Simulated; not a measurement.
# LaAl3Au: Gd on a La site

Computed with a plane-wave PAW code (scalar-relativistic, PAW set soft_2): PBE, collinear spin, 420 eV cutoff, k-mesh 3×3×3.

The relaxed host crystal (no gap at this level of theory):

```cif
data_structure
_symmetry_space_group_name_H-M 'P 1'
_symmetry_Int_Tables_number 1
_cell_length_a 6.2938
_cell_length_b 6.2938
_cell_length_c 6.2938
_cell_angle_alpha 139.200
_cell_angle_beta 139.200
_cell_angle_gamma 59.070
_cell_volume 105.42
loop_
_atom_site_label
_atom_site_type_symbol
_atom_site_fract_x
_atom_site_fract_y
_atom_site_fract_z
_atom_site_occupancy
Al1 Al 0.39822 0.39822 0.00000 1
Al2 Al 0.25065 0.75065 0.50000 1
Al3 Al 0.75065 0.25065 0.50000 1
Au1 Au 0.62807 0.62807 0.00000 1
La1 La 0.98841 0.98841 0.00000 1
```

Supercell of 25 atoms, rows of the matrix [[0,-2,-1],[-1,0,-2],[2,1,2]] times the cell vectors; Gd on a La site at (0.988, 0.988, 0.000) in fractions of the cell above. Atoms are relaxed at the host's cell, from a start shaken by 0.05 Å near the defect. The cell loses 1 of its 5 La, so this is a heavily doped crystal.

Distances from the Gd atom (Å), by shell of the perfect crystal:

| shell | perfect crystal | relaxed, charge 0 |
| --- | --- | --- |
| 4 Al | 3.26 | 3.21 |

```json
{"charge": "0", "moment of the cell (μB)": "7.00", "moment on Gd (μB)": "6.98", "4f electrons on Gd": "7.1", "gap of the cell on the mesh (eV)": "0.00"}
```

The moment on Gd matches Gd3+ (4f7) at charge 0.

Formation energy of the neutral defect: 0.34 eV, taking atoms from and to the elements' standard states (no corrections for gases), so it belongs to those chemical potentials alone.

Relaxed cell at charge 0:

```
LaAl3Au Gd_La charge 0
1.0
    -6.5815    2.1938   -5.4759
    -2.1938   -6.5815    5.4759
     2.1938    6.5815    5.4759
Al Au Gd La
15 5 1 4
Direct
  0.4001 0.9982 0.1987
  0.0034 0.3999 0.4020
  0.7968 0.5982 0.9970
  0.5985 0.7966 0.6004
  0.2017 0.2015 0.7986
  0.3007 0.4502 0.3514
  0.9001 0.8508 0.5512
  0.7004 0.0506 0.1514
  0.4995 0.2504 0.7501
  0.0999 0.6507 0.9509
  0.6994 0.5496 0.6506
  0.3004 0.9510 0.8512
  0.1009 0.1510 0.4508
  0.9001 0.3508 0.0512
  0.4998 0.7504 0.2511
  0.4001 0.2271 0.4276
  0.0020 0.6288 0.6297
  0.7982 0.8273 0.2273
  0.5997 0.0269 0.8292
  0.2006 0.4292 0.0278
  0.4001 0.5841 0.7846
  0.0000 0.9860 0.9860
  0.8002 0.1856 0.5866
  0.6006 0.3861 0.1865
  0.1996 0.7855 0.3861
```

Caveats: Gd without a U keeps its half-filled shell, but its 4f levels lie too near the Fermi level; open f or d shells may hold a state above the lowest; small supercell, so energies and levels can be off by tenths of an eV; one random start near the defect, so other minima are possible.

Wall time of the runs, where recorded: PBE single point (25 atoms), 6.6 s; PBE cell relaxation (5 atoms), 19 s; PBE relaxation (25 atoms), 4.4 min. They ran on 8 threads of Arm Neoverse V1. Launch command: `dft run input.yaml --threads 8 --pin off --max-ram 14336MiB --backend cpu --events-out ev --progress --plain --runs-dir out`. This isn't a like-for-like benchmark. The machines were shared, and the program was a development build.
